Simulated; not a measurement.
# Ti2CN (R-3m): a series of runs

One crystal, Ti2CN, is run at these levels: r2SCAN; tasks: single point, equation of state.

All numbers are computed with an electronic-structure code; they aren't measurements. Logs are shortened: lines on timing, memory, paths and dates and some standing lists are left out, and cuts for length are marked.

### Step 1. The crystal as given

It takes space group R-3m (No. 166, trigonal). The conventional cell has a = 3.027 Å, b = 3.027 Å, c = 14.867 Å, α = 90.00°, β = 90.00°, γ = 120.00°. Ti (site symmetry 3m) has 3 C at 2.14 Å and 3 N at 2.15 Å as nearest neighbours. N (site symmetry -3m) has 6 Ti at 2.15 Å as nearest neighbours. C (site symmetry -3m) has 6 Ti at 2.14 Å as nearest neighbours.

The cell comes from a database or a generator and needn't be the stable form of this composition.

### Step 2. Single point, r2SCAN, 9.24 Å³/atom (volume scaled by 0.94)

input.yaml

```yaml
crystal:
  lattice:
    - [1.4827250618, 0.8560517136, 4.8543666904]
    - [-1.4827250618, 0.8560517136, 4.8543666904]
    - [0.0, -1.7121034271, 4.8543666904]
  atoms:
    - { symbol: Ti, position: [0.25076658, 0.25076658, 0.25076658] }
    - { symbol: Ti, position: [0.74923342, 0.74923342, 0.74923342] }
    - { symbol: "N", position: [0.5, 0.5, 0.5] }
    - { symbol: C, position: [0.0, 0.0, 0.0] }
hamiltonian:
  xc: r2scan
  pseudopotentials: { kind: paw }
kpoints:
  mp_grid: { grid: [10, 10, 10] }
scf:
  occupations: { method: fermi_dirac, width: 0.05 }
output:
  forces: true
  stress: true
  eigenvalues: true
```

Potentials or basis: built-in PAW.

Command:

```sh
$ dft run input.yaml --threads 2 --pin off --max-ram 5632MiB --backend cpu --events-out ev --progress --plain --runs-dir out
```

Log:

```text
Warning: RAYON_NUM_THREADS=2 ignored (pool sized by the plan → 2); use --threads N
basis.fft_grid_basis auto: the FFT boxes are laid along the combinations [[1, 0, -1], [0, 1, -1], [0, 0, 1]] of the cell's own vectors, 2.965, 2.965 and 5.147 Å long. The dense box has 24×24×40 points. Along the cell's own vectors, as sized, it would have 40×40×40, 2.78 times as many. Of the 12 symmetry operations that the crystal satisfies within crystal.symmetry.tolerance (time reversal apart; of a slab, those that keep its plane) the dense box along the cell's own vectors carries 12, and the one as laid loses 8 of those. basis.fft_grid_basis: typed keeps the cell's own vectors: state it where this run's energies or levels are differenced outside the engine with another run's, or held beside a run that keeps those vectors.
Engine: dft, aarch64-unknown-linux-gnu
Pseudopotentials: kind: paw
Pseudopotential: Ti, paw, valence charge 12, recommended cutoff 500 eV (meta_gga), Ti.paw
Pseudopotential: N, paw, valence charge 5, recommended cutoff 500 eV (meta_gga), N.paw
Pseudopotential: C, paw, valence charge 4, recommended cutoff 500 eV (meta_gga), C.paw
Functional definition: r2SCAN
  parameter k0 = 0.174
  parameter k1 = 0.065
  parameter a1 = 4.9479
  exchange = r2scan_x(k0 = k0, k1 = k1, a1 = a1)
  correlation = r2scan_c
Crystal: 4 atoms, lattice volume = 36.970 Å³
Basis set: ecut = 500 eV, 923 PW (Γ), FFT grids on a1−a3, a2−a3, a3, exchange–correlation on 96×96×160 points (64 copies of the dense FFT grid, shifted against one another)
Bands: 21, of which v1, the nominal top of the filled ones, is band 17 counted from 1 (16 counted from 0)
Symmetry: 12 space group operations
Space group: R-3m (ITA 166), of the structure as read, at distance tolerance 3.3e-5 Å
k-points: 116 of 1000
Non-local potential: Ti, projectors of the file, l = 0: 3, l = 1: 2, l = 2: 3, l = 3: 1
Non-local potential: N, projectors of the file, l = 0: 2, l = 1: 2, l = 2: 1
Non-local potential: C, projectors of the file, l = 0: 2, l = 1: 2, l = 2: 1
PAW form: soft (Blöchl's): semilocal exchange-correlation on the pseudo side does not see the compensation charge
PAW frozen core: Ti, regenerated for the run's functional (the file was generated under x = pbe(κ = 0.804, μ = 0.2195149727645171), c = pbe(β = 0.06672455060314922))
PAW frozen core: N, regenerated for the run's functional (the file was generated under x = pbe(κ = 0.804, μ = 0.2195149727645171), c = pbe(β = 0.06672455060314922))
PAW frozen core: C, regenerated for the run's functional (the file was generated under x = pbe(κ = 0.804, μ = 0.2195149727645171), c = pbe(β = 0.06672455060314922))
PAW one-centre angular grid: Ti, 590 points (default); XC on 160 Gauss nodes
PAW one-centre angular grid: N, 302 points (default); XC on 160 Gauss nodes
PAW one-centre angular grid: C, 302 points (default); XC on 239 of its mesh's 2573 points in the sphere
Initial density: superposition of atomic densities (neutral atoms: chi_scale 0, normalization atom), corrected by the library's trained network
Initial wavefunctions: pseudopotential atomic-orbital guess
Functional: x = r2scan, c = r2scan; τ floored in thin density (d = 2e-4 eV/Å³)
SCF iter   1: F=—  HF=-5650.984215 eV  |F-HF|=—  |Δ(HF+E_count)|=         —  Δρ=1.97e-2  dr2=1.67e-1  dr2_τ=3.35e-1  ethr=1.77e-3  ⟨swp⟩=4.9  Hψ=10553  notcnv=0
preconditioner: auto → Kerker (q_TF=auto, 2.677 Å⁻¹)  [metal: Δε(μ)=0.017 eV  Ē_g=8.814 eV  σ=0.050 eV  W_gap=0.09  n_scr=16 (ndim 8)  ℏωp=25.2 eV  f_vac=0.000  D(μ)=1.22/eV (n_scr^D=2)]
SCF iter   2: F=—  HF=-5651.126777 eV  |F-HF|=—  |Δ(HF+E_count)|=   1.43e-1  Δρ=6.68e-3  dr2=1.23e-2  dr2_τ=3.06e-3  ethr=5.07e-4  ⟨swp⟩=2.1  Hψ=4887  notcnv=0  defer=2
SCF iter   3: F=—  HF=-5651.128818 eV  |F-HF|=—  |Δ(HF+E_count)|=   2.04e-3  Δρ=3.70e-3  dr2=2.90e-3  dr2_τ=2.41e-4  ethr=3.72e-5  ⟨swp⟩=2.1  Hψ=3422  notcnv=0  defer=2
SCF iter   4: F=—  HF=-5651.130035 eV  |F-HF|=—  |Δ(HF+E_count)|=   1.22e-3  Δρ=1.04e-3  dr2=5.35e-4  dr2_τ=2.38e-5  ethr=8.80e-6  ⟨swp⟩=2.0  Hψ=3707  notcnv=0  defer=2
SCF iter   5: F=—  HF=-5651.130089 eV  |F-HF|=—  |Δ(HF+E_count)|=   5.34e-5  Δρ=2.83e-4  dr2=3.67e-5  dr2_τ=4.04e-6  ethr=1.62e-6  ⟨swp⟩=2.0  Hψ=3426  notcnv=0  defer=2
SCF iter   6: F=—  HF=-5651.130088 eV  |F-HF|=—  |Δ(HF+E_count)|=   9.09e-7  Δρ=1.12e-4  dr2=3.33e-6  dr2_τ=6.94e-7  ethr=1.11e-7  ⟨swp⟩=2.0  Hψ=3331  notcnv=0  defer=2
SCF iter   7: F=—  HF=-5651.130089 eV  |F-HF|=—  |Δ(HF+E_count)|=   1.51e-6  Δρ=4.88e-5  dr2=1.19e-6  dr2_τ=6.33e-8  ethr=1.01e-8  ⟨swp⟩=2.0  Hψ=3431  notcnv=0  defer=2
SCF iter   8: F=-5651.130089 eV  HF=-5651.130089 eV  |F-HF|=1.27e-8  |Δ(HF+E_count)|=   1.12e-8  Δρ=7.26e-6  dr2=3.20e-8  dr2_τ=1.78e-9  ethr=3.03e-10  ⟨swp⟩=3.1  Hψ=9516  notcnv=0
SCF 1 converged in 8 iterations: F = -5651.130089 eV  dr2 = 3.20e-8
SCF converged after 8 iterations
Free energy (F): -5651.130089 eV
Harris-Foulkes:  -5651.130089 eV  (|F-HF|=1.27e-8)
Internal energy: -5651.119175 eV  (E = F + TS)
E sigma→0 (E₀):  -5651.124632 eV
Entropy (-TS):   -0.010915 eV (-2.729 meV/atom)
Fermi energy:    17.351161 eV
--- Per-component energies (eV) ---
  E_band       = -198.104954
  E_kinetic    = 778.971366
  E_local      = -1482.711953  (includes V_loc(G=0)·N_el)
  E_nonlocal   = 81.137216
  E_hartree    = 603.558337
  E_xc         = -299.953098
  E_vxc        = -425.119101  (∫ρ·V_xc dr)
  E_paw        = -2341.696449  (= ΣΔE_a)
  E_vpaw       = -384.074857  (= ΣTr[D̂ρ^β])
  E_aug_tail   = 0.000208  (compensation charges beyond the density's cutoff)
  E_vtau       = 26.573301  (kinetic-family band-sum trace: ∫τ·v_τ [+ j·A + Jᵃ·Aᵃ] dr)
  E_ewald      = -2989.863549
  E_core_change = -0.561253  (= ΣΔE_core)
  E_smearing   = -0.010915  (= −TS)
  E_closure    = 0.000000  (closes the sum)
  Σ components = -5651.130089   (vs F -5651.130089, Δ=0.00e0)
--- Forces (eV/Å), atoms counted from 1 ---
  atom   1  Ti     0.00000000    -0.00000000    -0.12234261
  atom   2  Ti     0.00000000     0.00000000     0.12234261
  atom   3  N     -0.00000000    -0.00000000    -0.00000000
  atom   4  C     -0.00000000     0.00000000    -0.00000000
  max |Σ_I F_I| component: 3.37e-29 eV/Å
--- Stress (GPa, compression-positive) ---
       18.326371       0.000000       0.000000
        0.000000      18.326371       0.000000
        0.000000       0.000000      18.535535
  P = ⅓ Tr σ = 18.3961 GPa (183.961 kbar)
--- Band table (eV; the first three rows and the last of 116) ---
  k-point 0: bands = ["-42.4409", "-42.3288", "-18.0695", "-17.3993", "-17.3993", "-17.3445", "-17.3396", "-17.3396", "0.0767", "5.4181", "9.5026", "12.2608", "12.2608", "16.6949", "16.9105", "16.9105", "17.2203", "17.2439", "17.2439", "18.4048", "18.4048"]
  k-point 1: bands = ["-42.4310", "-42.3244", "-18.0405", "-17.4491", "-17.4094", "-17.3977", "-17.3523", "-17.3520", "0.2135", "5.3780", "9.7568", "12.2794", "12.3374", "15.3643", "15.8888", "16.0753", "17.1936", "17.8813", "18.0868", "18.9032", "19.5894"]
  k-point 2: bands = ["-42.4043", "-42.3136", "-17.9600", "-17.5783", "-17.5462", "-17.4354", "-17.3858", "-17.3760", "0.5509", "5.3769", "10.3716", "12.1524", "12.5139", "13.6923", "14.8331", "15.2520", "17.1272", "18.4815", "18.9492", "19.4220", "19.5793"]
  k-point 115: bands = ["-42.3890", "-42.3813", "-17.7227", "-17.7111", "-17.3731", "-17.3731", "-17.3662", "-17.3662", "0.4220", "4.4435", "12.3359", "12.8810", "13.0035", "13.0035", "14.4759", "14.4759", "18.3473", "18.3473", "18.5427", "18.5427", "18.7648"]
```

It took 6.1 s on 2 threads of Arm Neoverse V1, shared host; peak memory 0.45 GiB.

What came out:

```
Free energy            : -5651.1301 eV
Pressure               : 18.4 GPa
Largest force          : 0.122 eV/Å
Band gap on the k mesh : none (metal or under the smearing width)
```

Caveat: the PAW data sets come from PBE, with cores solved anew for the run's functional, which leaves a small shift of forces and pressure.

### Step 3. Single point, r2SCAN, 9.44 Å³/atom (volume scaled by 0.96)

input.yaml: that of step 2 with these lines changed.

```diff
@@ -2,5 +2,5 @@
   lattice:
-    - [1.4827250618, 0.8560517136, 4.8543666904]
-    - [-1.4827250618, 0.8560517136, 4.8543666904]
-    - [0.0, -1.7121034271, 4.8543666904]
+    - [1.4931671316, 0.8620804454, 4.8885534977]
+    - [-1.4931671316, 0.8620804454, 4.8885534977]
+    - [0.0, -1.7241608907, 4.8885534977]
   atoms:
```

Potentials or basis: built-in PAW.

Command:

```sh
$ dft run input.yaml --threads 2 --pin off --max-ram 5632MiB --backend cpu --events-out ev --progress --plain --runs-dir out
```

Run time: 7.3 s. Hardware: 2 threads of Arm Neoverse V1, shared host; peak memory 0.45 GiB.

It converged, with:

```yaml
Free_energy: -5651.2026 eV
Pressure: 11.2 GPa
Largest_force: 0.078 eV/Å
Band_gap_on_the_k_mesh: none (metal or under the smearing width)
```

Caveat: the PAW data sets come from PBE, with cores solved anew for the run's functional, which leaves a small shift of forces and pressure.

### Step 4. Single point, r2SCAN, 9.64 Å³/atom (volume scaled by 0.98)

input.yaml: that of step 3 with these lines changed.

```diff
@@ -2,5 +2,5 @@
   lattice:
-    - [1.4931671316, 0.8620804454, 4.8885534977]
-    - [-1.4931671316, 0.8620804454, 4.8885534977]
-    - [0.0, -1.7241608907, 4.8885534977]
+    - [1.5034651614, 0.8680260156, 4.9222687251]
+    - [-1.5034651614, 0.8680260156, 4.9222687251]
+    - [0.0, -1.7360520313, 4.9222687251]
   atoms:
@@ -21 +21,5 @@
   eigenvalues: true
+  write_density: true
+  write_potential: true
+  elf: true
+  volumetric_format: npy
```

Command:

```sh
$ dft run input.yaml --threads 2 --pin off --max-ram 5632MiB --backend cpu --events-out ev --progress --plain --runs-dir out
```

Run time: 8.6 s. Hardware: 2 threads of Arm Neoverse V1, shared host; peak memory 0.48 GiB.

Results (log left out):

- Free energy: -5651.2416 eV
- Pressure: 4.8 GPa
- Largest force: 0.036 eV/Å
- Band gap on the k mesh: none (metal or under the smearing width)

Caveat: the PAW data sets come from PBE, with cores solved anew for the run's functional, which leaves a small shift of forces and pressure.

### Step 5. Single point, r2SCAN, 9.83 Å³/atom

input.yaml: that of step 4 with these lines changed.

```diff
@@ -2,5 +2,5 @@
   lattice:
-    - [1.5034651614, 0.8680260156, 4.9222687251]
-    - [-1.5034651614, 0.8680260156, 4.9222687251]
-    - [0.0, -1.7360520313, 4.9222687251]
+    - [1.5136240179, 0.8738912342, 4.9555283065]
+    - [-1.5136240179, 0.8738912342, 4.9555283065]
+    - [0.0, -1.7477824684, 4.9555283065]
   atoms:
@@ -21,5 +21 @@
   eigenvalues: true
-  write_density: true
-  write_potential: true
-  elf: true
-  volumetric_format: npy
```

Command:

```sh
$ dft run input.yaml --threads 2 --pin off --max-ram 5632MiB --backend cpu --events-out ev --progress --plain --runs-dir out
```

Run time: 6.4 s. Hardware: 2 threads of Arm Neoverse V1, shared host; peak memory 0.48 GiB.

It converged, with:

* Free energy: -5651.2506 eV
* Pressure: -1.0 GPa
* Largest force: 0.003 eV/Å
* Band gap on the k mesh: none (metal or under the smearing width)

Caveat: the PAW data sets come from PBE, with cores solved anew for the run's functional, which leaves a small shift of forces and pressure.

### Step 6. Single point, r2SCAN, 10.03 Å³/atom (volume scaled by 1.02)

input.yaml: that of step 5 with these lines changed.

```diff
@@ -2,5 +2,5 @@
   lattice:
-    - [1.5136240179, 0.8738912342, 4.9555283065]
-    - [-1.5136240179, 0.8738912342, 4.9555283065]
-    - [0.0, -1.7477824684, 4.9555283065]
+    - [1.5236483102, 0.879678762, 4.9883473312]
+    - [-1.5236483102, 0.879678762, 4.9883473312]
+    - [0.0, -1.7593575241, 4.9883473312]
   atoms:
```

Potentials or basis: built-in PAW.

Command:

```sh
$ dft run input.yaml --threads 2 --pin off --max-ram 5632MiB --backend cpu --events-out ev --progress --plain --runs-dir out
```

Run time: 6.6 s. Hardware: 2 threads of Arm Neoverse V1, shared host; peak memory 0.47 GiB.

Results (log left out):

* Free energy: -5651.2324 eV
* Pressure: -6.3 GPa
* Largest force: 0.040 eV/Å
* Band gap on the k mesh: none (metal or under the smearing width)

Caveat: the PAW data sets come from PBE, with cores solved anew for the run's functional, which leaves a small shift of forces and pressure.

### Step 7. Single point, r2SCAN, 10.23 Å³/atom (volume scaled by 1.04)

input.yaml: that of step 6 with these lines changed.

```diff
@@ -2,5 +2,5 @@
   lattice:
-    - [1.5236483102, 0.879678762, 4.9883473312]
-    - [-1.5236483102, 0.879678762, 4.9883473312]
-    - [0.0, -1.7593575241, 4.9883473312]
+    - [1.5335424076, 0.8853911218, 5.0207401046]
+    - [-1.5335424076, 0.8853911218, 5.0207401046]
+    - [0.0, -1.7707822437, 5.0207401046]
   atoms:
```

Command:

```sh
$ dft run input.yaml --threads 2 --pin off --max-ram 5632MiB --backend cpu --events-out ev --progress --plain --runs-dir out
```

Wall time 6.7 s (2 threads of Arm Neoverse V1, shared host); peak memory 0.48 GiB.

The run converged. Its results:

* Free energy: -5651.1896 eV
* Pressure: -11.0 GPa
* Largest force: 0.075 eV/Å
* Band gap on the k mesh: none (metal or under the smearing width)

Caveat: the PAW data sets come from PBE, with cores solved anew for the run's functional, which leaves a small shift of forces and pressure.

### Step 8. Single point, r2SCAN, 10.42 Å³/atom (volume scaled by 1.06)

input.yaml: that of step 7 with these lines changed.

```diff
@@ -2,5 +2,5 @@
   lattice:
-    - [1.5335424076, 0.8853911218, 5.0207401046]
-    - [-1.5335424076, 0.8853911218, 5.0207401046]
-    - [0.0, -1.7707822437, 5.0207401046]
+    - [1.543310457, 0.8910307078, 5.0527202032]
+    - [-1.543310457, 0.8910307078, 5.0527202032]
+    - [0.0, -1.7820614156, 5.0527202032]
   atoms:
```

Command:

```sh
$ dft run input.yaml --threads 2 --pin off --max-ram 5632MiB --backend cpu --events-out ev --progress --plain --runs-dir out
```

Wall time 6.8 s (2 threads of Arm Neoverse V1, shared host); peak memory 0.47 GiB.

Results (log left out):

- Free energy: -5651.1247 eV
- Pressure: -15.3 GPa
- Largest force: 0.109 eV/Å
- Band gap on the k mesh: none (metal or under the smearing width)

Caveat: the PAW data sets come from PBE, with cores solved anew for the run's functional, which leaves a small shift of forces and pressure.

### Step 9. Equation of state, r2SCAN

Potentials or basis: built-in PAW.

No new run: the results of the series are fitted here.

What came out:

```yaml
Equilibrium_volume: 9.80 Å³/atom
Bulk_modulus_at_fixed_shape_and_positions: 281 GPa
Pressure_derivative_of_the_bulk_modulus: 4.1
```

Energy against volume, from the lowest point:
| volume (Å³/atom) | energy (meV/atom) |
| --- | --- |
| 9.242 | 30.13 |
| 9.439 | 12.01 |
| 9.636 | 2.24 |
| 9.832 | 0.00 |
| 10.029 | 4.55 |
| 10.226 | 15.25 |
| 10.422 | 31.47 |

Caveat: the cell was scaled at fixed shape and fractional positions, which overstates the stiffness of a crystal with free parameters, most of all of layers and chains; the PAW data sets were made with another functional, which shifts forces and pressure a little.
